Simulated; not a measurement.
# Two runs on Au

The geometry is COD entry 9013036, unchecked; take it as a test cell. It was measured hot, at 574 K. The listed cell was then made from it by scaling, straining or moving an atom.

First run: DFT, r2SCAN, all-electron LAPW, scalar-relativistic.

Command: `dft run input.yaml --threads 1 --pin off --max-ram 2048MiB --backend cpu --events-out ev --progress --plain --runs-dir out` The run took 22 s on 1 thread of Arm Neoverse V1, on a shared host.

```yaml
crystal:
  lattice:
    - [0.0, 2.0724175605, 2.0724175605]
    - [2.0724175605, 0.0, 2.0724175605]
    - [2.0724175605, 2.0724175605, 0.0]
  atoms:
    - { symbol: Au, position: [0.0, 0.0, 0.0] }
kpoints:
  mp_grid: { grid: [14, 14, 14] }
scf:
  occupations: { method: fermi_dirac, width: 0.08 }
hamiltonian:
  xc: r2scan
  pseudopotentials: { kind: all_electron, lapw: { basis_error: 0.00025 } }
output:
  forces: true
  stress: true
  eigenvalues: true
```

Result: converged; pressure -2.17 GPa; 9 SCF iterations.

Spin–orbit coupling is left out, though it moves levels of the heavy atoms by tenths of an eV or more.

The input is then changed:

```diff
@@ -6,6 +6,7 @@
   atoms:
     - { symbol: Au, position: [0.0, 0.0, 0.0] }
+  symmetry: { detect: false }
 kpoints:
-  mp_grid: { grid: [14, 14, 14] }
+  mp_grid: { grid: [9, 9, 9] }
 scf:
   occupations: { method: fermi_dirac, width: 0.08 }
```

Q: What does the second run give?

A: It converged; pressure -2.38 GPa; 7 SCF iterations.
